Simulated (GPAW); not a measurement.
# PdPtAu (P3m1) in GPAW: equation of state with LDA

Aim: the equation of state of PdPtAu with LDA.

Program: GPAW 26.7.0. These are calculated values, not measurements. Logs are shortened: lines on timing, memory, paths and dates and some standing lists are left out, and cuts for length are marked. The log counts tension as positive stress, the text compression.

## Step 1: Starting point

It takes space group P3m1 (No. 156, trigonal). Conventional cell: a = 2.850 Å, b = 2.850 Å, c = 6.986 Å, α = 90.00°, β = 90.00°, γ = 120.00°. Around Au (site symmetry 3m) lie 6 Au at 2.85 Å and 3 Pd at 2.86 Å and 3 Pt at 2.91 Å. Around Pt (site symmetry 3m) lie 3 Pd at 2.78 Å and 6 Pt at 2.85 Å and 3 Au at 2.91 Å. Pd (site symmetry 3m) is surrounded by 3 Pt at 2.78 Å and 6 Pd at 2.85 Å and 3 Au at 2.86 Å.

The cell comes from a database or a generator and needn't be the stable form of this composition.

## Step 2: Equation of state, LDA

Input file run.py:

```python
from ase import Atoms
from ase.eos import EquationOfState
from ase.io import Trajectory
from ase.units import GPa
from gpaw import GPAW, PW

atoms = Atoms(['Au', 'Pt', 'Pd'],
              cell=[[2.8495180203, 0.0, 0.0],
                    [-1.4247590102, 2.4677549941, 0.0],
                    [0.0, 0.0, 6.986381]],
              scaled_positions=[[0.3333333333, 0.6666666667, 0.002954],
                                [0.6666666667, 0.3333333333, 0.659091],
                                [0.0, 0.0, 0.337955]],
              pbc=True)

traj = Trajectory('eos.traj', 'w')
volumes, energies = [], []
for x in [0.94, 0.96, 0.98, 1.0, 1.02, 1.04, 1.06]:
    a = atoms.copy()
    a.set_cell(atoms.cell * x**(1 / 3), scale_atoms=True)
    calc = GPAW(mode=PW(600),
                xc='LDA',
                kpts={'size': (9, 9, 3), 'gamma': True},
                occupations={'name': 'fermi-dirac', 'width': 0.05},
                nbands=39,
                convergence={'density': 1e-05, 'energy': 1e-05},
                maxiter=150,
                txt=f'eos-{x:.2f}.txt')
    a.calc = calc
    energies.append(a.get_potential_energy(force_consistent=True))
    volumes.append(a.get_volume())
    p = -a.get_stress()[:3].mean() / GPa
    calc.write(f'eos-{x:.2f}.gpw')
    traj.write(a)
    print(f'{x:.2f} {volumes[-1]:10.4f} A^3 {energies[-1]:14.6f} eV {p:9.3f} GPa', flush=True)

v0, e0, B = EquationOfState(volumes, energies, eos='birchmurnaghan').fit()
print(f'V0 = {v0:.4f} A^3, E0 = {e0:.6f} eV, B0 = {B / GPa:.2f} GPa')
```

Potentials or basis: the program's PAW data sets (release 1.2.1) made for this functional, pw.

Started as:

```sh
> OMP_NUM_THREADS=1 python run.py
```

What it wrote:

```text
__  _  _
 | _ |_)|_||  |
 |__||  | ||/\| - 26.7.0

Input parameters:
  mode=PW(ecut=600.0),
  convergence={'density': 1e-05, 'energy': 1e-05},
  kpts=MonkhorstPack(size=(9, 9, 3), gamma=True),
  maxiter=150,
  nbands=39,
  occupations=Occupations(name='fermi-dirac', width=0.05),
  xc=XC(name='LDA')

Diagonalizing LCAO Hamiltonian
Converting LCAO to pw mode

           Pt

       Pd

        Au

Atoms  # Å, Bohr magnetons
|   | symbol |         x |        y |        z |    initial magnetic moments |
|---|--------|-----------|----------|----------|-----------------------------|
| 0 |     Au | -0.000000 | 1.622935 | 0.020359 | ( 0.0000,  0.0000,  0.0000) |
| 1 |     Pt |  1.405503 | 0.811468 | 4.542428 | ( 0.0000,  0.0000,  0.0000) |
| 2 |     Pd |  0.000000 | 0.000000 | 2.329172 | ( 0.0000,  0.0000,  0.0000) |

Unit cell  # Å
| periodic |         x |        y |        z |  lengths |     angles |
|----------|-----------|----------|----------|----------|------------|
|      yes |  2.811006 | 0.000000 | 0.000000 | 2.811006 |  90.000000 |
|      yes | -1.405503 | 2.434403 | 0.000000 | 2.811006 |  90.000000 |
|      yes |  0.000000 | 0.000000 | 6.891959 | 6.891959 | 120.000000 |

Number of symmetries: 6
Symmetry operations  # r_c * U_cc + t_c -> r_c
|   | kind |            matrix            |
|---|------|------------------------------|
| 0 |  σ   |  1, 1, 0,  0,-1, 0,  0, 0, 1 |
| 1 |  E   |  1, 0, 0,  0, 1, 0,  0, 0, 1 |
| 2 |  C3  |  0, 1, 0, -1,-1, 0,  0, 0, 1 |
| 3 |  σ   |  0,-1, 0, -1, 0, 0,  0, 0, 1 |
| 4 |  σ   | -1, 0, 0,  1, 1, 0,  0, 0, 1 |
| 5 |  C3  | -1,-1, 0,  1, 0, 0,  0, 0, 1 |

BZ-sampling:
  Number of BZ points: 243
  Number of IBZ points: 31

  Monkhorst-Pack size: [9, 9, 3]
  Monkhorst-Pack shift: [0, 0, 0]

K-points  # in reciprocal-cell coordinates
|     |                                coordinates |     weight |
|-----|--------------------------------------------|------------|
|   0 | (  0.00000000,   0.00000000,   0.00000000) | 0.00411523 |
|   1 | (  0.00000000,   0.00000000,   0.33333333) | 0.00823045 |
|   2 | (  0.11111111,   0.00000000,  -0.33333333) | 0.02469136 |
|   3 | (  0.11111111,   0.00000000,   0.00000000) | 0.02469136 |
|   4 | (  0.11111111,   0.00000000,   0.33333333) | 0.02469136 |
|   5 | (  0.22222222,  -0.11111111,   0.00000000) | 0.02469136 |
|   6 | (  0.22222222,  -0.11111111,   0.33333333) | 0.04938272 |
|   7 | (  0.22222222,   0.00000000,  -0.33333333) | 0.02469136 |
|   8 | (  0.22222222,   0.00000000,   0.00000000) | 0.02469136 |
|   9 | (  0.22222222,   0.00000000,   0.33333333) | 0.02469136 |
| ... |                                            |            |
|  30 | (  0.44444444,   0.44444444,   0.33333333) | 0.04938272 |

Plane wave coefficients: 1591
Cutoff: 600.0 eV

Spin-components: 1 (collinear spins)
Bands:           39
Projectors:      18
Spin-degeneracy: 2
Datatype:        complex128

Parallelization:
  kpt:    1
  domain: 1
  band:   1

Density:
  Valence electrons: 43.0
  Components: 1
  Grid points: [16 16 40]
  Charge: 0.0  # |e|

Potential:
  Grid points: [16 16 40]

species:
  Au:
    name:    Gold
    Z:       79.0
    valence: 11
    core:    68
    charge:  0.0  # [|e|]
    compensation charges:
      type: gauss
      rc: 0.42  # [Å]
      lmax: 2
    cutoffs:
      filter: 2.33  # [Å]
      core: 2.81  # [Å]
    projectors
    | kind |    occ | energy [eV] | rcut [Å] |
    |------|--------|-------------|----------|
    |   6s |  1.000 |      -6.048 |    1.323 |
    |   6p |  0.000 |      -0.888 |    1.323 |
    |   5d | 10.000 |      -7.129 |    1.323 |
    |    s |        |      21.163 |    1.323 |
    |    p |        |      26.323 |    1.323 |
    |    d |        |      20.082 |    1.323 |

    Using partial waves for Au as LCAO basis

  Pt:
    name:    Platinum
    Z:       78.0
    valence: 16
    core:    62
    charge:  0.0  # [|e|]
    compensation charges:
      type: gauss
      rc: 0.41  # [Å]
      lmax: 2
    cutoffs:
      filter: 2.26  # [Å]
      core: 2.26  # [Å]
    projectors
    | kind |    occ | energy [eV] | rcut [Å] |
    |------|--------|-------------|----------|
    |   6s |  1.000 |      -5.930 |    1.307 |
    |   5p |  6.000 |     -56.318 |    1.371 |
    |   6p |  0.000 |      -0.962 |    1.371 |
    |   5d |  9.000 |      -6.387 |    1.307 |
    |    s |        |      21.281 |    1.307 |
    |    d |        |      20.825 |    1.307 |

    Using partial waves for Pt as LCAO basis

  Pd:
    name:    Palladium
    Z:       46.0
    valence: 16
    core:    30
    charge:  0.0  # [|e|]
    compensation charges:
      type: gauss
      rc: 0.38  # [Å]
      lmax: 2
    cutoffs:
      filter: 2.38  # [Å]
      core: 2.28  # [Å]
    projectors
    | kind |    occ | energy [eV] | rcut [Å] |
    |------|--------|-------------|----------|
    |   5s |  0.000 |      -3.604 |    1.228 |
    |   4p |  6.000 |     -51.371 |    1.360 |
    |   5p |  0.000 |      -0.356 |    1.360 |
    |   4d | 10.000 |      -4.308 |    1.228 |
    |    s |        |      23.607 |    1.228 |
    |    d |        |      22.904 |    1.228 |

    Using partial waves for Pd as LCAO basis

Reference energy: -1153508.399902  # eV

eigensolver:
  PPCG
  Converge bands: occupied
  niter=2

density mixing:
  MSR1-Mixer
  Pratt-step length: 0.05
  Maximum mixing coefficient: 0.75
  Old densities: 10
  SVD Regularization: 0.005
  Good broyden scale: 1.0
  Trust region scale: 1.0
  Backstep threshold: 4.0
  History deletion threshold: 6.0
  Fourier metric: weight=20.0, sigma=0.015

occupation numbers:
  Fermi-Dirac:
    width: 0.0500  # eV

poisson solver:
  ecut: 4800.0  # eV

xc functional:
  name: None

convergence criteria:
- Maximum integral of absolute [dens]ity change: 1e-05 electrons / valence electron
- Maximum [total energy] change in last 3 cyles: 1e-05 eV / valence electron
- Maximum integral of absolute [eigenst]ate change: 4e-08 eV^2 / valence electron
maximum number of iterations: 150

SCF iterations
|iter     | |      energy | eigst |  dens |
|---------|-|-------------|-------|-------|
|iter:   1| |  -20.518585 | +0.36 |       |
|iter:   2| |  -19.041653 | -1.65 | -1.01 |
|iter:   3| |  -18.245337 | -2.33 | -1.10 |
|iter:   4| |  -17.574127 | -1.98 | -1.26 |
|iter:   5| |  -17.502882 | -3.01 | -1.74 |
|iter:   6| |  -17.485041 | -4.07 | -2.16 |
|iter:   7| |  -17.480178 | -4.26 | -2.43 |
|iter:   8| |  -17.479390 | -4.98 | -2.79 |
|iter:   9| |  -17.479341 | -5.80 | -3.21 |
|iter:  10| |  -17.479342c| -6.37 | -3.68 |
|iter:  11| |  -17.479351c| -7.35 | -4.06 |
|iter:  12| |  -17.479353c| -7.84c| -4.74 |
|iter:  13| |  -17.479353c| -8.28c| -5.27c|

Converged in 13 steps
Energy contributions relative to reference atoms: (reference = -1153508.399902)

Energy contributions:
  Kinetic:         -23.458280
  Coulomb:          15.360593
  Zero:             -0.648409
  External:          0.000000
  Xc:               -8.718062
  Entropy:          -0.030390
  Spinorbit:         0.000000
  ----------------------------
  Free energy:     -17.494548
  Extrapolated:    -17.479353

dipole moment: (-4.093149, -7.317084, -23.180969)  # |e|*Ang

Fermi level: 9.825
Eigenvalues  # (at kpt = [0.000, 0.000, 0.000])
| band index |      eig [eV] | occ [0-2] |
|------------|---------------|-----------|
|          0 |       -42.481 |     2.000 |
|        ... |               |           |
|         16 |         7.118 |     2.000 |
|         17 |         7.354 |     2.000 |
|         18 |         7.835 |     2.000 |
|         19 |         7.835 |     2.000 |
|         20 |         8.687 |     2.000 |
|         21 |         8.687 |     2.000 |
[... 8 lines left out ...]
|         30 |        30.558 |     0.000 |
|         31 |        30.881 |     0.000 |
|        ... |               |           |
|         38 |        35.315 |     0.000 |

No gap
No difference between direct/indirect transitions

Stress tensor  # eV/Ang^3
|        x |         y |         z |
|----------|-----------|-----------|
| 0.046399 |  0.000000 |  0.000000 |
| 0.000000 |  0.046399 | -0.000000 |
| 0.000000 | -0.000000 |  0.042584 |

# Writing to eos-0.96.gpw (mode='')
```

Wall time 5.9 min (1 thread of Arm Neoverse V1, shared host); peak memory 0.34 GiB.

What came out:

- Equilibrium volume: 15.22 Å³/atom (rough: see the caveat)
- Bulk modulus at fixed shape and positions: 241 GPa (rough)

Energy against volume, from the lowest point:
| volume (Å³/atom) | energy (meV/atom) |
| --- | --- |
| 15.393 | 0.00 |
| 15.721 | 10.22 |
| 16.048 | 28.95 |
| 16.376 | 55.03 |
| 16.703 | 87.49 |
| 17.031 | 125.42 |
| 17.358 | 168.06 |

Caveat: with these Cu and Au data sets, volumes or pressures lay over 1.5 % or 2 GPa off other programs in two to four cells of ten; the minimum lies near or beyond the end of the volumes run; the cell was scaled at fixed shape and fractional positions, which overstates the stiffness of a crystal with free parameters, most of all of layers and chains. Spin-orbit coupling is left out, which matters for the levels of Au, Pt.
